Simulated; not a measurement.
Input and command of a calculation (plane waves; scalar-relativistic PAW potentials unless the input names others):

```yaml
crystal:
  lattice:
    - [0.0, 2.5280134309, 1.6432087301]
    - [2.5280134309, 0.0, 1.6432087301]
    - [2.5280134309, 2.5280134309, 0.0]
  atoms:
    - { symbol: Si, position: [0.0, 0.0, 0.0] }
    - { symbol: C, position: [0.75, 0.75, 0.75] }
basis:
  ecutwfc: 420
kpoints:
  mp_grid: { grid: [12, 12, 12] }
hamiltonian:
  xc: pbe
  pseudopotentials: { kind: nc }
scf:
  occupations: { method: gaussian, width: 0.05 }
  max_iter: 50
output:
  forces: true
  eigenvalues: true
  stress: true
magnetization:
  spin_polarized: true
  spin_orbit: true
```

```bash
dft run input.yaml --threads 1 --pin off --max-ram 2560MiB --backend cpu --events-out ev --progress --plain --runs-dir out
```

Problem. What is wrong with this input?

Solution. The program refuses it, because of spin-orbit coupling on scalar files and without noncollinear: true (magnetization: not typed → {"spin_polarized": true, "spin_orbit": true}; hamiltonian.pseudopotentials: not typed → {"kind": "nc"}). Without those keys it is accepted.

Abridged log:
```
Error: 2 input errors — fix all and re-run
  1. inconsistent input (magnetization.spin_orbit, magnetization.noncollinear): true requires noncollinear: true — spin–orbit coupling acts on 2-spinor wavefunctions; set both flags
  2. inconsistent input (magnetization.spin_orbit, hamiltonian.pseudopotentials.kind): true requires a fully-relativistic hamiltonian.pseudopotentials.kind (nc_fr or paw_fr), or kind: all_electron without datasets and paw, which then solves Dirac's equation on LAPW. paw_fr resolves this project's PAW files (source: dft) by j as it reads them
```